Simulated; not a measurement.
**NaIn: convergence and cost**

The task here is to estimate one member of a computed series from the others.

Computed with an electronic-structure code (DFT r2SCAN, scalar-relativistic, plane waves, PAW, unless a step's input says otherwise).

### The structure to begin with

The structure is cubic, space group Fd-3m (No. 227). Conventional cell: a = 7.332 Å, b = 7.332 Å, c = 7.332 Å, α = 90.00°, β = 90.00°, γ = 90.00°. Na (site symmetry -43m) has 4 In at 3.17 Å and 4 Na at 3.17 Å as nearest neighbours. In (site symmetry -43m) has 4 Na at 3.17 Å and 4 In at 3.17 Å as nearest neighbours.

As a file:

```xyz
4
Lattice="0.0000 3.6660 3.6660 3.6660 0.0000 3.6660 3.6660 3.6660 0.0000" Properties=species:S:1:pos:R:3 pbc="T T T"
Na    0.0000    0.0000    0.0000
Na    1.8330    1.8330    1.8330
In    3.6660    3.6660    3.6660
In    5.4990    5.4990    5.4990
```

Source of the structure: the Crystallography Open Database. It is taken as it stands there.

The first run:

Contents of input.yaml:

```yaml
crystal:
  lattice:
    - [0.0, 3.666, 3.666]
    - [3.666, 0.0, 3.666]
    - [3.666, 3.666, 0.0]
  atoms:
    - { symbol: Na, position: [0.0, 0.0, 0.0] }
    - { symbol: Na, position: [0.25, 0.25, 0.25] }
    - { symbol: In, position: [0.5, 0.5, 0.5] }
    - { symbol: In, position: [0.75, 0.75, 0.75] }
basis:
  ecutwfc: 500
kpoints:
  mp_grid: { grid: [4, 4, 4] }
hamiltonian:
  xc: r2scan
scf:
  occupations: { method: gaussian, width: 0.1 }
output:
  forces: true
  stress: true
  eigenvalues: true
```

Among the steps run: A first look at the start; Base run on a denser mesh; K-point mesh set to 1×1×1; K-point mesh set to 2×2×2; K-point mesh set to 4×4×4; K-point mesh: 6×6×6; K-point mesh set to 8×8×8; K-point mesh: 12×12×12; K-point mesh: 14×14×14; K-point mesh: 16×16×16.

One of the session's tables, all rows but one given; the rest of the session is left out.

It belongs to the step «The sweep of the k-point mesh side by side». 

```
    mesh  ΔE (meV/atom)  pressure (GPa)
   1×1×1           3497           26.83
   2×2×2            509            3.37
   4×4×4           61.8           -0.10
   6×6×6           12.9            0.09
   8×8×8           1.47            0.01
10×10×10          -0.37           -0.09
12×12×12              ?               ?
14×14×14          -0.18           -0.12
16×16×16           0.00           -0.13
```

Q: Estimate the row for 12×12×12 from the others.

As computed: ΔE (meV/atom): -0.29; pressure (GPa): -0.10. In the column «ΔE (meV/atom)» it lies between 10×10×10 (-0.37) and 14×14×14 (-0.18).

Limits of these values: The error changes sign along the series, since a k mesh isn't variational, and a metal needs dense meshes to resolve its Fermi surface.

Time and hardware: 10 of the runs behind this (r2SCAN single point; inputs of 4 atoms) took 1.6 to 24 s of wall time each (median 4.7 s), on 2 threads (processor not recorded). The program was a development build.
